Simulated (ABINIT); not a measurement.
MnSe, 2 atoms in the cell. It takes space group F-43m (No. 216, cubic). The conventional cell has a = 5.820 Å, b = 5.820 Å, c = 5.820 Å, α = 90.00°, β = 90.00°, γ = 90.00°. Se (site symmetry -43m) is surrounded by 4 Mn at 2.52 Å. Around Mn (site symmetry -43m) lie 4 Se at 2.52 Å. 

- Program: ABINIT 10.8.3 (patched build)
- Task: single point
- Functional: PBEsol
- Potentials or basis: PseudoDojo NC SR PBEsol v0.4.1 standard
- Cutoff: 1143 eV
- k mesh: 6 × 6 × 6
- Occupations: fermi-dirac, width 0.05 eV
- Spin: collinear spin, ferromagnetic start
- Starting moments: [0.0, 4.0] μB

Potentials or basis: PseudoDojo NC SR PBEsol v0.4.1 standard.

Command:

```sh
$ mpirun --bind-to none -np 4 abinit run.abi > log 2>&1
```

Hardware: 4 MPI ranks on Arm Neoverse V2 (shared host).

**Question.** How long does it take, and how much memory?

**Answer.** It took 46 s on 4 MPI ranks on Arm Neoverse V2, on a shared host, peak memory 0.48 GiB a rank. Counts: scf iterations 20, mpi ranks 4, k points 16, bands 21, plane waves 4337.
